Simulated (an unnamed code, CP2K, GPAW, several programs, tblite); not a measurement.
**What each method gives for RuAs₂ (Pnnm)**

RuAs₂ (Pnnm) from a database of computed structures, relaxed with r2SCAN in the unnamed code, was computed with several methods. It is orthorhombic, Pnnm (No. 58); conventional cell a = 5.436 Å, b = 6.203 Å, c = 3.000 Å, 16.86 Å³ an atom. As has 3 Ru at 2.46–2.48 Å and 1 As at 2.49 Å; Ru has 6 As at 2.46–2.48 Å. No spin polarisation and no zero-point or thermal motion.

```cif
data_structure
_symmetry_space_group_name_H-M 'P 1'
_symmetry_Int_Tables_number 1
_cell_length_a 5.4356
_cell_length_b 6.2025
_cell_length_c 3.0002
_cell_angle_alpha 90.000
_cell_angle_beta 90.000
_cell_angle_gamma 90.000
_cell_volume 101.15
loop_
_atom_site_label
_atom_site_type_symbol
_atom_site_fract_x
_atom_site_fract_y
_atom_site_fract_z
_atom_site_occupancy
As1 As 0.32914 0.86672 0.50000 1
As2 As 0.67086 0.13328 0.50000 1
As3 As 0.17086 0.36672 0.00000 1
As4 As 0.82914 0.63328 0.00000 1
Ru1 Ru 0.50000 0.50000 0.50000 1
Ru2 Ru 0.00000 0.00000 0.00000 1
```

Gaps and times are for a single point on this cell; volume and bulk modulus come from each method's own relaxation or energy curve at fixed shape, which is too stiff where a cell has free coordinates or axes. Times are rough, from shared hosts (Arm Neoverse V1), and each method has its own mesh and cell size. A double dagger marks a value from a curve with shape and coordinates held. A star marks a curve whose lowest point is an end point. GFN1-xTB (tblite), GFN2-xTB (tblite) treat a cluster of cells at its zone centre, which samples few k points: where these miss a band edge, the gap comes out too large for that reason alone. Gaps from k meshes are read at a limited set of points (mesh, symmetry points, PBE's band edges), so each method's own least gap may be somewhat smaller. xTB and the PM methods were fitted mostly to molecules, and can miss a solid's gap by electronvolts. Minimal bases can be far off for gaps. GLLB-SC's gap includes the derivative discontinuity. d marks a direct gap, i an indirect one (no mark: not told apart), a dash a value that wasn't computed or didn't pass its checks.

| method | kind | gap (eV) | own volume (Å³/atom) | bulk modulus (GPa) | atoms computed | processor time |
| --- | --- | --- | --- | --- | --- | --- |
| light PBE (260 eV, its own mesh) | light plane-wave | 0.41 i | – | – | 6 | 4 s |
| GFN1-xTB (tblite) | tight binding | 0.51 | 15.54‡ | 163‡ | 72 | – |
| PBE/SZV (CP2K) | small basis | 0.28 i | 18.43*‡ | – | 6 | – |
| GFN2-xTB (tblite) | tight binding | 0.28 | 18.21‡ | 99‡ | 72 | – |
| PBE | semilocal | 0.43 i | 17.16 | 156‡ | 6 | 27 s |
| PBE/DZVP (CP2K) | small basis | 0.45 i | 17.35‡ | 153‡ | 6 | – |
| r2SCAN | semilocal | 0.57 i | 16.86 | 169‡ | 6 | 59 s |
| GLLB-SC (GPAW) | model potential | 0.57 | – | – | 6 | – |

Against r2SCAN (0.57 eV) the nearest gap at the points sampled is that of GLLB-SC (GPAW) (0.00 eV) and the farthest that of PBE/SZV (CP2K) (-0.30 eV). r2SCAN is only a yardstick of convenience: semilocal gaps usually lie below measured ones, which GLLB-SC and hybrids aim to mend.

Volumes against r2SCAN's: PBE +1.8 %.

Runs without a result: PM7 (MOPAC) (single point).

The runs are scalar-relativistic, without spin-orbit coupling.
